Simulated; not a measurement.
# Lu2C3N6: a single-point run

The task is a single-point run on Lu2C3N6. The structure is shown as the input types it.

Method: DFT PBE, scalar-relativistic, plane waves, PAW; settings changed (as first typed).

2 further runs of the same task are left out: 1 that didn't finish, 1 set aside as unsound or not needed.

### 1 Starting point

The structure is trigonal, space group R32 (No. 155). Conventional cell: a = 6.291 Å, b = 6.291 Å, c = 14.978 Å, α = 90.00°, β = 90.00°, γ = 120.00°. Around Lu (site symmetry 3) lie 6 N at 2.29 to 2.36 Å. C (site symmetry 2) has 2 N at 1.23 Å as nearest neighbours. N (site symmetry 1) is surrounded by 1 C at 1.23 Å.

Structure file:

```
CELL_PARAMETERS angstrom
-3.14548 -1.81604 -4.99282
0.00000 3.63208 -4.99282
3.14548 -1.81604 -4.99282
ATOMIC_POSITIONS crystal
Lu 0.82663 0.82663 0.82663
Lu 0.17337 0.17337 0.17337
C 0.71384 0.28616 0.00000
C 0.28616 0.00000 0.71384
C 0.00000 0.71384 0.28616
N 0.16231 0.01441 0.59736
N 0.01441 0.59736 0.16231
N 0.59736 0.16231 0.01441
N 0.98559 0.83769 0.40264
N 0.40264 0.98559 0.83769
N 0.83769 0.40264 0.98559
```

### 2 Running it

input.yaml

```yaml
crystal:
  lattice:
    - [-3.1454770437, -1.8160420179, -4.9928197197]
    - [0.0, 3.6320840358, -4.9928197197]
    - [3.1454770437, -1.8160420179, -4.9928197197]
  atoms:
    - { symbol: Lu, position: [0.8266254518, 0.8266254518, 0.8266254518] }
    - { symbol: Lu, position: [0.1733745482, 0.1733745482, 0.1733745482] }
    - { symbol: C, position: [0.7138363475, 0.2861636525, 1.0] }
    - { symbol: C, position: [0.2861636525, 0.0, 0.7138363475] }
    - { symbol: C, position: [1.0, 0.7138363475, 0.2861636525] }
    - { symbol: "N", position: [0.1623110883, 0.0144129776, 0.5973607991] }
    - { symbol: "N", position: [0.0144129776, 0.5973607991, 0.1623110883] }
    - { symbol: "N", position: [0.5973607991, 0.1623110883, 0.0144129776] }
    - { symbol: "N", position: [0.9855870224, 0.8376889117, 0.4026392009] }
    - { symbol: "N", position: [0.4026392009, 0.9855870224, 0.8376889117] }
    - { symbol: "N", position: [0.8376889117, 0.4026392009, 0.9855870224] }
basis:
  ecutwfc: 420
kpoints:
  mp_grid: { grid: [1, 1, 1] }
hamiltonian:
  xc: pbe
scf:
  occupations: { method: gaussian, width: 0.02 }
  max_iter: 60
output:
  forces: true
  eigenvalues: true
  stress: true
```

The run is started by

```console
$ dft run input.yaml --threads 8 --pin off --max-ram 14336MiB --backend cpu --events-out ev --progress --plain --runs-dir out
```

Q: Will this input give a usable result? If not, why, and what should change?

This run ends as converged. Convergence says nothing about whether the input makes sense.

Look at the input: kpoints.mp_grid.grid is [1, 1, 1]. The zone is sampled at a single point, which suits only large cells or molecules.

Run again and compare: set kpoints.mp_grid.grid to [3, 3, 3].

Timing: of two timed runs behind this (inputs of 11 atoms), the shorter took 0.55 s of wall time and the longer 1.3 s, on 8 threads of Arm Neoverse V1. Of these: PBE single point, 1.3 s. The hosts were shared with other jobs. The program was a development build.
